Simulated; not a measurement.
Here is a calculation.

File input.yaml:

```yaml
crystal:
  lattice:
    - [3.086, 0.0, 0.0]
    - [-1.543, 2.6725543961, 0.0]
    - [0.0, 0.0, 3.306]
  atoms:
    - { symbol: Nb, position: [0.0, 0.0, 0.0] }
    - { symbol: B, position: [0.6666666667, 0.3333333333, 0.5] }
    - { symbol: B, position: [0.3333333333, 0.6666666667, 0.5] }
kpoints:
  mp_grid: { grid: [8, 8, 6] }
scf:
  occupations: { method: fermi_dirac, width: 0.05 }
hamiltonian:
  xc: pbesol
  pseudopotentials: { kind: all_electron, lapw: { basis_error: 0.002 } }
output:
  forces: true
  stress: true
elastic:
  mode: relaxed_ion
  stencil: two_point
```

Potentials or basis: all-electron LAPW, scalar-relativistic.

Run with:

```bash
$ dft run input.yaml --threads 2 --pin off --max-ram 8192MiB --backend cpu --events-out ev --progress --plain --runs-dir out
```

**Question.** What does it give for the Voigt bulk modulus?

**Answer.** 304 GPa.

**Question.** What does it give for the band gap on the k mesh?

**Answer.** None (metal or under the smearing width).

Stress tensor (GPa, compression positive):
```
 1.21  0.00  0.00
 0.00  1.21  0.00
 0.00  0.00 -0.30
```

Caveat: a metal's response needs a denser mesh; elastic constants of metals need much finer meshes, so these are rough.

The PBEsol elastic-constant run behind this (3 atoms in its input) needed 59 s of wall time on 2 threads of AMD EPYC 7R43 (Zen 3), with a peak memory of 0.45 GiB. The host was shared with other jobs. The program was a development build.
